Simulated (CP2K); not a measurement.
Here is a CP2K 2026.2 calculation.

Contents of ysi_vcrelax.inp:

```
&GLOBAL
  PROJECT ysi_vcrelax
  RUN_TYPE CELL_OPT
  PRINT_LEVEL LOW
&END GLOBAL
&FORCE_EVAL
  METHOD QS
  STRESS_TENSOR ANALYTICAL
  &DFT
    BASIS_SET_FILE_NAME BASIS_MOLOPT_UZH
    POTENTIAL_FILE_NAME GTH_POTENTIALS
    &MGRID
      CUTOFF 450
      REL_CUTOFF 60
      NGRIDS 5
    &END MGRID
    &QS
      METHOD GPW
      EPS_DEFAULT 1.0E-10
      EXTRAPOLATION USE_PREV_P
    &END QS
    &KPOINTS
      SCHEME MONKHORST-PACK 5 5 5
      GAMMA_CENTERED T
    &END KPOINTS
    &SCF
      SCF_GUESS ATOMIC
      EPS_SCF 1.0E-6
      MAX_SCF 100
      ADDED_MOS 20
      CHOLESKY OFF
      EPS_EIGVAL 1.0E-7
      &DIAGONALIZATION ON
        ALGORITHM STANDARD
      &END DIAGONALIZATION
      &MIXING ON
        METHOD BROYDEN_MIXING
        ALPHA 0.4
        BETA 1.5
        NBUFFER 8
      &END MIXING
      &SMEAR ON
        METHOD FERMI_DIRAC
        ELECTRONIC_TEMPERATURE [K] 1160.452
      &END SMEAR
    &END SCF
    &XC
      &XC_FUNCTIONAL
        &LDA_X
        &END LDA_X
        &LDA_C_PW
        &END LDA_C_PW
      &END XC_FUNCTIONAL
    &END XC
    &PRINT
      &KPOINTS ON
      &END KPOINTS
      &MULLIKEN ON
        &EACH
          CELL_OPT 0
        &END EACH
        ADD_LAST NUMERIC
      &END MULLIKEN
      &MO ON
        ENERGIES T
        OCCUPATION_NUMBERS T
        &EACH
          QS_SCF 0
          CELL_OPT 0
        &END EACH
        ADD_LAST NUMERIC
      &END MO
    &END PRINT
  &END DFT
  &SUBSYS
    &CELL
      ABC 5.7019291943 5.7019291943 3.8336549400
      ALPHA_BETA_GAMMA 90.0000000000 90.0000000000 135.8413196546
      PERIODIC XYZ
    &END CELL
    &COORD
      Y   4.3248216458 0.5586070389 0.9584137350
      Y   -2.7135316729 3.4136300257 2.8752412050
      Si  1.5452177484 1.6861197769 0.9584137350
      Si  0.0660722245 2.2861172877 2.8752412050
    &END COORD
    &KIND Y
      BASIS_SET TZVP-MOLOPT-PBE-GTH-q11
      POTENTIAL GTH-PADE-q11
    &END KIND
    &KIND Si
      BASIS_SET TZVP-MOLOPT-PBE-GTH-q4
      POTENTIAL GTH-PADE-q4
    &END KIND
    &PRINT
      &ATOMIC_COORDINATES ON
      &END ATOMIC_COORDINATES
      &CELL ON
      &END CELL
    &END PRINT
  &END SUBSYS
  &PRINT
    &FORCES ON
    &END FORCES
    &STRESS_TENSOR ON
    &END STRESS_TENSOR
  &END PRINT
&END FORCE_EVAL
&MOTION
  &CELL_OPT
    OPTIMIZER BFGS
    MAX_ITER 40
    MAX_FORCE [eV*angstrom^-1] 0.03
    RMS_FORCE [eV*angstrom^-1] 0.03
    MAX_DR 1.0E-2
    RMS_DR 1.0E-2
    EXTERNAL_PRESSURE [bar] 0.0
    PRESSURE_TOLERANCE [bar] 500
    KEEP_SPACE_GROUP T
  &END CELL_OPT
  &PRINT
    &TRAJECTORY ON
    &END TRAJECTORY
    &CELL ON
    &END CELL
    &FORCES ON
    &END FORCES
    &STRESS ON
    &END STRESS
    &RESTART OFF
    &END RESTART
    &RESTART_HISTORY OFF
    &END RESTART_HISTORY
  &END PRINT
&END MOTION
```

Potentials or basis: GTH_POTENTIALS Y GTH-PADE-q11, Si GTH-PADE-q4; TZVP-MOLOPT-PBE-GTH basis.

Launch:

```console
$ OMP_NUM_THREADS=1 mpirun -n 3 cp2k.psmp -i ysi_vcrelax.inp -o ysi_vcrelax.out
```

(1) Estimate the band gap on the k mesh.

(2) Estimate the relaxed cell.

(3) Estimate the relaxed volume.

(4) What does it give for the Mulliken charges?

## Answers

(1) none (metal or under the smearing width).

(2) a = 5.581 Å, b = 5.582 Å, c = 3.791 Å, α = 90.00°, β = 90.00°, γ = 136.02°.

(3) 20.50 Å³/atom.

(4) Y +0.39; Si -0.39 e.

Caveat: the basis of atomic orbitals isn't converged, which shifts pressures, moduli and gaps.

Run time: the LDA cell relaxation behind this (4 atoms in its input) took 8.1 min on 3 MPI ranks of Arm Neoverse V2. The host was shared, so the time is rough.
